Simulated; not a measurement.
**CdS, one cell by several methods**

```
Cd S
1.0
     0.00000    2.91000    2.91000
     2.91000    0.00000    2.91000
     2.91000    2.91000    0.00000
Cd S
1 1
Direct
  0.00000 0.00000 0.00000
  0.75000 0.75000 0.75000
```

Atoms are numbered in the order listed.

The cell is COD entry 1011260, as deposited and not checked against the literature; nothing was relaxed. It is an old determination, and later ones may differ.

Methods: DFT, PBE, PAW with the program's default frozen-core files, scalar-relativistic; DFT, PBE, all-electron PAW with datasets made for the crystal, scalar-relativistic; DFT, PBE, all-electron LAPW, scalar-relativistic.

For PAW: a Γ-centred 9×9×9 k mesh, Fermi–Dirac smearing of 0.03 eV, cutoff 420 eV, no spin polarisation. The crystal-made all-electron datasets (AE datasets) take a cutoff of 260 eV at this cell. LAPW targets a basis error of 0.5 meV/atom. The runs share mesh, smearing and spin set-up. Plane-wave (PAW) pressures include the program's estimate of the Pulay term.

Stress and pressure are positive in compression.

Levels count from the top of the valence band.

| quantity | PAW | AE datasets | LAPW |
| --- | --- | --- | --- |
| pressure (GPa) | 3.30 | 3.33 | 3.33 |
| band gap (eV) | 1.160 | 1.160 | 1.160 |
| highest filled level at W (eV) | -2.208 | -2.207 | -2.207 |
| lowest empty level at W (eV) | 5.427 | 5.428 | 5.428 |
| highest filled level at Γ (eV) | 0.000 | 0.000 | 0.000 |
| lowest empty level at Γ (eV) | 1.160 | 1.160 | 1.160 |
| highest filled level at X (eV) | -1.900 | -1.899 | -1.899 |
| lowest empty level at X (eV) | 3.546 | 3.548 | 3.547 |

PAW's pressure differs from the LAPW value by -0.04 GPa.

Run times: 3 timed runs behind this (inputs of 2 atoms) needed 15 to 21 s of wall time each, on one thread of Arm Neoverse V2. Launch command: `dft run input.yaml --threads 1 --pin off --max-ram 2048MiB --backend cpu --events-out ev --progress --plain --runs-dir out`. The hosts were shared with other jobs. The program was a development build.
